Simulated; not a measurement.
Clean, relaxed (001) surface of Ti, space group P6_3/mmc (No. 194) (top face towards +c; atoms held fixed, by place in the list: 1):

```
Ti
1.0
     2.93580    0.00000    0.00000
    -1.46790    2.54247    0.00000
     0.00000    0.00000   21.63619
Ti
3
Direct
  0.33333 0.66667 0.39286
  0.66667 0.33333 0.49509
  0.33333 0.66667 0.59728
```

All numbers below come from DFT r2SCAN, scalar-relativistic, plane waves, PAW. Settings: cutoff 500 eV, Γ-centred mesh 12×12×1 on the computed 3-atom cell, Gaussian smearing of 0.10 eV; no spin polarisation. A dipole correction removes the field between periodic images along c.

B (atom) is adsorbed on the top face, one adsorbate per 7.5 Å², and relaxed from 3 starting sites (fractions of a and b). E_ads counts from the clean slab and the free adsorbate (spin-polarised where it has unpaired electrons); negative means bound. Heights count from the highest slab atom after relaxation. Δφ is the top face's. Δp counts per cell along +c. Bonded neighbours lie within 1.25 times the sum of covalent radii (1.35 for H) and, on that scale, within 12 % of the closest. With the adsorbate the cell is lengthened along c to keep the vacuum.

```
                            start ends at E_ads (eV) height (Å) shortest contact  Δφ (eV)  Δp (e·Å)
         top (Ti) at (0.33, 0.67) (0.33, 0.67), 1 bonded neighbour (Ti)       -3.12        2.20       B–Ti 2.20 Å    +1.30    -0.045
hollow (Ti-Ti-Ti) at (0.00, 0.00) (0.00, 0.00), 3 bonded neighbours (Ti)       -4.67        1.50       B–Ti 2.26 Å    +0.74    -0.031
   bridge (Ti-Ti) at (0.83, 0.67) (0.99, 0.98), 3 bonded neighbours (Ti)       -4.67        1.49       B–Ti 2.25 Å    +0.74    -0.031
```

Among the sites tried, the lowest end comes from the hollow (Ti-Ti-Ti) at (0.00, 0.00) start; the bridge (Ti-Ti) at (0.83, 0.67) start ended within 0.02 eV of it, though not always at the same place; other sites may lie lower.

Each end is the local minimum or symmetric point that its start leads to. The slab is only 4.6 Å thick, so the energies aren't converged with thickness.

For at least one of the starts the bottom face's work function also shifts by over 0.1 eV: the slab is too thin to screen the adsorbate, so the work functions aren't converged with thickness.

The adsorbed runs have no spin polarisation, so weakly bound open-shell ends lie too high.

Cost: 4 runs of about 10 core-minutes in all, on Intel Xeon Platinum 8259CL (Skylake/Cascade Lake) (shared hosts).